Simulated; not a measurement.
Relaxed bulk Tl$_{2}$O, space group R-3m (No. 166):

```cif
data_structure
_symmetry_space_group_name_H-M 'R-3m:H'
_symmetry_Int_Tables_number 166
_cell_length_a 3.6238
_cell_length_b 3.6238
_cell_length_c 39.8371
_cell_angle_alpha 90.000
_cell_angle_beta 90.000
_cell_angle_gamma 120.000
_cell_volume 453.06
loop_
_atom_site_label
_atom_site_type_symbol
_atom_site_symmetry_multiplicity
_atom_site_Wyckoff_symbol
_atom_site_fract_x
_atom_site_fract_y
_atom_site_fract_z
_atom_site_occupancy
Tl1 Tl 6 c 0.33333 0.66667 0.95471 1
Tl2 Tl 6 c 0.33333 0.66667 0.78771 1
O1 O 6 c 0.66667 0.33333 0.74991 1
```

Miller indices refer to the conventional cell of R-3m (No. 166), a = 3.624 Å, b = 3.624 Å, c = 39.837 Å, α = 90.00°, β = 90.00°, γ = 120.00°. The bulk's gap is 0.62 eV.

Consider the (101) slab of 24 planes, 11.8 Å thick with 15 Å of vacuum as cut; outer planes Tl (top) and Tl (bottom), all atoms relaxed.

Level of theory: DFT PBE, scalar-relativistic, plane waves, PAW. Plane waves to 420 eV, a k mesh through Γ of 7×2×1 on the computed 24-atom cell and Gaussian smearing (0.05 eV); no spin polarisation. The cell repeats along c with a dipole correction in the vacuum.

The cut is weakly bound, and this functional has no dispersion correction. The slab's inner planes relax by over 3 % too, so it holds no bulk-like region.

Q: Estimate the surface energy (mean of both faces).

A: 0.13 J/m².

Q: Predict the gap of the slab on the mesh.

A: 1.07 eV.

Q: The top two planes lie 0.522 Å apart in the bulk. How does relaxation change this?

A: The spacing becomes 0.446 Å (-14.7 %).

With no bulk-like middle, the error of these values can't be bounded. Other terminations of this plane can be more stable.

Spin-orbit coupling is left out, which matters for the bands of heavy elements. An odd k mesh misses the midpoints of the zone's edges, so a slab's gap and band edges read on it can be off. Gaps are read on the k points sampled, so a band crossing between them can be missed.

γ = (E_slab − N·E_bulk)/2A = 0.768 eV / (2 × 48.27 Å²) = 8.0 meV/Å² = 0.13 J/m², with N = 24 atoms. The cut crosses 4 bonds a cell (neighbours within 10 % of the shortest distances), so each costs 0.19 eV on this count. The top two spacings change in opposite senses (-14.7 and +100.0 %).

Wall time of the runs, where recorded: PBE cell relaxation (6 atoms), 14 s; PBE single point (2 runs, 6 to 24 atoms), 14 to 81 s each; PBE relaxation (24 atoms), 8.6 min. They ran on 4 threads of Arm Neoverse V1. Launch command: `dft run input.yaml --threads 4 --pin off --max-ram 10240MiB --backend cpu --events-out ev --progress --plain --runs-dir out`. The times give a sense of scale, and aren't a controlled comparison. The hosts were shared, so the times are rough. The program was a development build.
